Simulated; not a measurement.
Runs of the program on KI. It takes space group Fm-3m (No. 225, cubic). The conventional cell has a = 7.066 Å, b = 7.066 Å, c = 7.066 Å, α = 90.00°, β = 90.00°, γ = 90.00°. I (site symmetry m-3m) has 6 K at 3.53 Å as nearest neighbours. K (site symmetry m-3m) has 6 I at 3.53 Å as nearest neighbours.

| task | level | potentials or basis | k mesh | cutoff (eV) | basis error allowed | gap on the mesh (eV) | pressure (GPa) | V0 of scaled cells (Å³/atom) | B0 (GPa) |
| --- | --- | --- | --- | --- | --- | --- | --- | --- | --- |
| single point | PBE | all-electron PAW datasets made for the crystal | 6 × 6 × 6 | 200 | - | 3.97 | (b) | - | - |
| single point | PBE0 | all-electron PAW datasets made for the crystal | 6 × 6 × 6 | 290 | - | 5.65 | 0.4 | - | - |
| single point | HSE06 | all-electron PAW datasets made for the crystal | 6 × 6 × 6 | 290 | - | 4.96 | 0.4 | - | - |
| equation of state | r2SCAN | all-electron LAPW, scalar-relativistic | 7 × 7 × 7 | - | 0.001 eV/atom | - | - | (a) | 12 |
| equation of state | PBEsol | all-electron LAPW, scalar-relativistic | 7 × 7 × 7 | - | 0.001 eV/atom | - | - | 43.00 | 12 |

Alike in all rows: no spin polarisation; cell as given; smearing fermi-dirac 0.05 eV.

Estimate the missing entries.

(a) 44.58; (b) 0.6.

Caveats: spin-orbit coupling is left out, which moves the levels of the heavy elements (some runs).

A k mesh can miss the band edges, and the runs leave out spin-orbit coupling on I.

The runs don't all hold the same shells in valence.

Wall times with 2 atoms in the input: PBE single point, 3.5 s; PBEsol equation of state, 18 s; r2SCAN equation of state, 25 s; HSE06 single point, 2.6 min; PBE0 single point, 2.6 min. They ran on one thread of Intel Xeon Platinum 8488C (Sapphire Rapids). The times give a sense of scale, and aren't a controlled comparison. The hosts were shared, so the times are rough. The program was a development build.
